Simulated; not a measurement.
Runs of the program on ZrTiN2. It takes space group P4/mmm (No. 123, tetragonal). The conventional cell has a = 3.159 Å, b = 3.159 Å, c = 4.460 Å, α = 90.00°, β = 90.00°, γ = 90.00°. Zr (site symmetry 4/mmm) has 6 N at 2.23 Å as nearest neighbours. Ti (site symmetry 4/mmm) has 6 N at 2.23 Å as nearest neighbours. Around N (site symmetry 4/mmm) lie 2 Ti at 2.23 Å and 4 Zr at 2.23 Å. Around N (site symmetry 4/mmm) lie 2 Zr at 2.23 Å and 4 Ti at 2.23 Å. The cell comes from a database or a generator and needn't be the stable form of this composition.

| potentials or basis | cutoff (eV) | basis error allowed | pressure (GPa) |
| --- | --- | --- | --- |
| all-electron LAPW, inner shells corrected to Dirac's equation | 286 | 0.002 eV/atom | (a) |
| all-electron LAPW, non-relativistic | 286 | 0.002 eV/atom | -8.6 |
| all-electron LAPW, scalar-relativistic | 286 | 0.002 eV/atom | -10.0 |
| all-electron PAW datasets made for the crystal | 340 | - | -10.0 |

Alike in all rows: task band structure; level PBEsol; no spin polarisation; cell as given; k mesh 8 × 8 × 6; smearing fermi-dirac 0.05 eV.

Estimate the missing entries.

(a) -9.9.

Caveats: relativity is left out, which matters for the heavier elements (some runs).

The runs don't all hold the same shells in valence.

Time and hardware: 4 timed runs behind this (PBEsol band structure; inputs of 4 atoms) took 17 to 22 s of wall time each, on 2 threads of Arm Neoverse V1. Launch command: `dft run input.yaml --threads 2 --pin off --max-ram 8192MiB --backend cpu --events-out ev --progress --plain --runs-dir out`. The hosts were shared with other jobs. The program was a development build.
